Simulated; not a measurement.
**LiAg (Pm-3m): lattice vibrations**

```yaml
crystal:
  lattice:
    - [3.10689, 0.00000, 0.00000]
    - [0.00000, 3.10689, 0.00000]
    - [0.00000, 0.00000, 3.10689]
  atoms:
    - { symbol: Li, position: [0.00000, 0.00000, 0.00000] }
    - { symbol: Ag, position: [0.50000, 0.50000, 0.50000] }
```

Level of theory, where no other is named: PBEsol, all-electron LAPW, scalar-relativistic. k mesh 12×12×12, Fermi-Dirac smearing of 0.080 eV, basis error target 0.5 meV/atom. The cell was relaxed by PAW under this functional, which moved its volume by -6 % from the database entry's.

Atoms are displaced by 0.01 Å in the smallest supercells that hold the wave vectors of a 2×2×2 mesh. Negative values stand for unstable modes.

Q: What are the phonon energies at the solved wave vectors, in cm⁻¹?

A: 

```tsv
q	point	modes (cm⁻¹)
0.000 0.000 0.000	Gamma	339.9 (×3)
0.500 0.000 0.000	X	90.3 (×2), 91.2, 328.9 (×2), 382.0
0.500 0.500 0.000	M	41.8 (×2), 95.0, 294.3, 362.0 (×2)
0.500 0.500 0.500	R	88.5 (×3), 389.5 (×3)
```

Q: Is the structure dynamically stable at these wave vectors?

A: Yes, no mode is unstable there; wave vectors off this mesh aren't tested.

Q: How do the optical zone-centre modes decompose, and which are active?

A: Point group m-3m: Γ_opt = T1u.

```csv
label,cm⁻¹,activity,mostly
T1u,339.9,IR,Li (94 %)
```

In a metal the activity is that of symmetry alone; free carriers screen the infrared modes.

Q: How well do frozen-core PAW files reproduce these all-electron values?

A: With a cutoff of 420 eV and displacements of 0.0025 Å, the r.m.s. difference over the modes is 0.1 cm⁻¹; the largest difference is 382.1 (PAW) against 382.0 cm⁻¹ (LAPW).

Q: The cell is scaled evenly to 29.390 and 30.590 Å³ (from 29.990), with free atoms relaxed and the shape held. What are the mode Grüneisen parameters γ = −d ln ω/d ln V?

A: For the highest mode, 399.9 cm⁻¹ in the small cell and 379.4 in the large one give γ ≈ 1.32. From the change of the dynamical matrix on each mode:

```json
{"point": "Gamma", "cm⁻¹": "339.9", "γ": "1.45"}
{"point": "X", "cm⁻¹": "90.3", "γ": "1.19"}
{"point": "X", "cm⁻¹": "91.2", "γ": "3.14"}
{"point": "X", "cm⁻¹": "328.9", "γ": "1.33"}
{"point": "X", "cm⁻¹": "382.0", "γ": "1.39"}
{"point": "M", "cm⁻¹": "41.8", "γ": "5.76"}
{"point": "M", "cm⁻¹": "95.0", "γ": "0.86"}
{"point": "M", "cm⁻¹": "294.3", "γ": "1.43"}
{"point": "M", "cm⁻¹": "362.0", "γ": "1.47"}
{"point": "R", "cm⁻¹": "88.5", "γ": "3.10"}
{"point": "R", "cm⁻¹": "389.5", "γ": "1.32"}
```

Weighted by the modes' heat capacities at 300 K, the mean on this mesh is 2.24; it moves with the q mesh, and a coarse one overweights the zone boundary.

Known limits: responses of metals move with mesh and smearing; the frozen-core PAW files of the compared runs were fitted under PBE, their cores solved anew for this functional.

Of two of the runs behind this (PBEsol phonon), the shorter took 3.2 min of wall time and the longer 15 min, on one thread of Arm Neoverse V2. Launch command: `dft run input.yaml --threads 1 --pin off --max-ram 3072MiB --backend cpu --events-out ev --progress --plain --runs-dir out`. The hosts were shared, and the program was a development build.
